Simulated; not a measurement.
The system is Ta2O5.

```xyz
7
Lattice="3.6770 0.0000 0.0000 0.0000 3.8970 0.0000 0.0000 0.0000 6.2170" Properties=species:S:1:pos:R:3 pbc="T T T"
Ta    0.0000    0.0000    0.0000
Ta    1.8385    0.0000    3.1085
O     0.0000    1.9485    0.0000
O     1.8385    0.0000    0.0000
O     1.8385    1.9485    3.1085
O     0.0000    0.0000    4.2338
O     0.0000    0.0000    1.9832
```

```yaml
Program: an electronic-structure code
Task: relaxation of cell and atoms
Functional: BLYP
Potentials_or_basis: built-in PAW
Cutoff: "420 eV (not typed: the program's choice for these potentials)"
k_mesh: 7 × 7 × 5
Occupations: fermi-dirac, width 0.05 eV
Spin: no spin polarisation
```

At the start: volume 12.73 Å³/atom.

**Question.** Where does the relaxation end?

**Answer.** It ends after 9 steps and the volume is 13.69 Å³/atom (+7.6 %); space group Pmmm (No. 47, to 0.05 Å).

Step by step:
```csv
step,energy change (eV),largest force (eV/Å),volume (Å³)
1,0.0000,0.8326,89.09
2,-0.3246,0.6128,95.30
3,-0.3421,0.1477,95.27
4,-0.3462,0.0176,95.26
5,-0.3461,0.0023,95.29
6,-0.3985,0.0014,95.29
7,-0.3986,0.0016,95.73
8,-0.3982,0.0004,95.84
9,-0.4009,0.0005,95.84
```

Final structure:
```
CELL_PARAMETERS angstrom
3.71091 0.00000 0.00000
0.00000 3.90784 0.00000
0.00000 0.00000 6.60866
ATOMIC_POSITIONS crystal
Ta 0.00000 0.00000 0.00000
Ta 0.50000 0.00000 0.50000
O 0.00000 0.50000 0.00000
O 0.50000 0.00000 0.00000
O 0.50000 0.50000 0.50000
O 0.00000 0.00000 0.68016
O 0.00000 0.00000 0.31984
```

Caveat: the plane-wave basis is chosen anew once the cell has moved, so the energies of steps on either side of that aren't comparable; the pressure holds a Pulay correction of +0.8 GPa for the finite cutoff; the PAW data sets come from PBE, with cores solved anew for the run's functional, which leaves a small shift of forces and pressure.

The BLYP cell relaxation behind this (7 atoms in its input) took 27 s (wall time) on 4 threads of Arm Neoverse V1, with a peak memory of 0.48 GiB. Launch command: `dft run input.yaml --threads 4 --pin off --max-ram 11264MiB --backend cpu --events-out ev --progress --plain --runs-dir out`. The host was shared, so the time is rough. The program was a development build.
